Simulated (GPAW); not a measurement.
Runs of GPAW 26.7.0 on TaC. The structure is cubic, space group Fm-3m (No. 225). The conventional cell has a = 4.446 Å, b = 4.446 Å, c = 4.446 Å, α = 90.00°, β = 90.00°, γ = 90.00°. Ta (site symmetry m-3m) has 6 C at 2.22 Å as nearest neighbours. Around C (site symmetry m-3m) lie 6 Ta at 2.22 Å. 

```csv
task,level,potentials or basis,spin,cell,k mesh,smearing,band path,band points,spin axis theta (degrees),spin axis phi (degrees),soc after scf,gap on the mesh (eV),pressure (GPa)
band structure,LDA,"the program's PAW data sets (release 1.2.1) made for this functional, pw",off,as given,10 × 10 × 10,fermi-dirac 0.05 eV,"GXWKGLUWLK,UX",60,-,-,-,-,(a)
single point,PBE,"GPAW PAW data sets (gpaw-data 1.2.1), pw",off,as given,10 × 10 × 10,gaussian 0.025 eV,-,-,-,-,-,none,7.2
single point,PBE,"GPAW PAW data sets (gpaw-data 1.2.1), pw",off,as given,10 × 10 × 10,gaussian 0.02 eV,-,-,-,-,-,none,7.2
band structure,PBE,"GPAW PAW data sets (gpaw-data 1.2.1), pw",off,as given,10 × 10 × 10,fermi-dirac 0.05 eV,"GXWKGLUWLK,UX",100,-,-,-,-,7.3
single point,PBE,"GPAW PAW data sets (gpaw-data 1.2.1), pw",off,as given,10 × 10 × 10,gaussian 0.024 eV,-,-,-,-,-,none,7.2
band structure,RPBE,"the program's PAW data sets (release 1.2.1) made for this functional, pw",off,as given,10 × 10 × 10,fermi-dirac 0.05 eV,"GXWKGLUWLK,UX",100,-,-,-,-,12.3
single point,PBE,"GPAW PAW data sets (gpaw-data 1.2.1), pw",off,as given,10 × 10 × 10,gaussian 0.026 eV,-,-,-,-,-,none,7.2
single point,PBE,"GPAW PAW data sets (gpaw-data 1.2.1), pw",off,as given,10 × 10 × 10,gaussian 0.028 eV,-,-,-,-,-,none,7.2
band structure,PBE,"GPAW PAW data sets (gpaw-data 1.2.1), pw","SOC, no magnetisation",as given,7 × 7 × 7,fermi-dirac 0.05 eV,"GXWKGLUWLK,UX",60,90,0,second variation,-,7.3
relaxation of cell and atoms,PBE+D3(BJ),"GPAW PAW data sets (gpaw-data 1.2.1), pw",off,relaxed,10 × 10 × 10,fermi-dirac 0.05 eV,-,-,-,-,-,none,0.2
band structure,PBEsol,"PAW data sets generated in the run's folder for this functional, pw",off,as given,10 × 10 × 10,fermi-dirac 0.05 eV,"GXWKGLUWLK,UX",60,-,-,-,-,-1.1
single point,PBE,"GPAW PAW data sets (gpaw-data 1.2.1), pw",off,as given,10 × 10 × 10,gaussian 0.016 eV,-,-,-,-,-,none,7.2
```

Alike in all rows: cutoff (eV) 800.

Fill in the values left out.

(a) -8.4.

Caveats: spin-orbit coupling is left out, which moves the levels of the heavy elements (some runs); spin-orbit coupling was added after a scalar SCF, so levels and gaps hold it while energy, forces, pressure and moments don't (some runs); this program's spin-orbit splittings come out too wide for heavy elements (some runs); the relaxation stopped at its first step, so nothing moved (some runs); the real-space grid changes only in steps as the cell moves (some runs); pairwise dispersion overbinds metals, which lowers pressure and volume (some runs).

A k mesh can miss the band edges, and rows without SOC leave out spin-orbit coupling on Ta.

A gap of «none» marks a metal or a gap under the smearing width.

Wall time of the runs with 2 atoms in the input: PBE single point (6 runs), 22 to 23 s each; PBE+D3(BJ) cell relaxation, 24 s; LDA band structure, 38 s; PBE band structure (2 runs), 29 to 50 s each; PBEsol band structure, 43 s; RPBE band structure, 50 s. They ran on one thread of Arm Neoverse V1. Each time covers all that its run computed. The hosts were shared with other jobs, which can slow a run.
